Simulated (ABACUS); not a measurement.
**TiPt under changes of volume**

One of the cells (16.261 Å³/atom); the others are scaled copies at fixed shape and fractional positions:

```
Pt Ti
1.0
     3.19200    0.00000    0.00000
     0.00000    3.19200    0.00000
     0.00000    0.00000    3.19200
Pt Ti
1 1
Direct
  0.00000 0.00000 0.00000
  0.50000 0.50000 0.50000
```

```yaml
Program: ABACUS 3.10.1
Functional: PBE
Potentials_or_basis: PseudoDojo NC SR 0.4.1 PBE standard
Cutoff: 1361 eV
Density_cutoff: 5442 eV
Basis: DZP LCAO (the cutoffs set its grid)
k_mesh: 8 × 8 × 8
Occupations: fermi-dirac, width 0.05 eV
Spin: no spin polarisation
```

```csv
volume (Å³/atom),energy over the lowest point (meV/atom),pressure (GPa)
15.286,27.60,11.2
15.611,9.67,6.5
15.936,?,?
16.261,0.00,-1.4
16.587,6.18,-4.7
16.912,18.95,-7.7
17.237,37.40,-10.3
```

Question: What does the run at 15.936 Å³/atom give?

Answer: Energy over the lowest point 0.85 meV/atom; pressure 2.3 GPa.

Worked out: A Birch-Murnaghan fit of order 3 (a polynomial in V^(-2/3)) to the other rows has its minimum at 16.13 Å³/atom with B0 = V·E''(V) = 183 GPa and B' = 4.6. It gives 0.81 meV/atom at 15.936 Å³/atom, against the run's 0.85, and -dE/dV = 2.3 GPa, against 2.3.

Energies are extrapolated to zero smearing.

Caveats: the atomic orbitals were generated for these runs and aren't a published set; the basis of atomic orbitals isn't converged, which shifts pressures, moduli and gaps.

Time and hardware: 7 timed runs behind this (PBE equation of state; inputs of 2 atoms) took 5.4 to 6.4 s of wall time each (median 5.7 s), on 4 MPI ranks of AMD EPYC 7B13 (Zen 3). Launch command: `OMP_NUM_THREADS=1 mpirun -np 4 abacus > log`. The hosts were shared with other jobs.
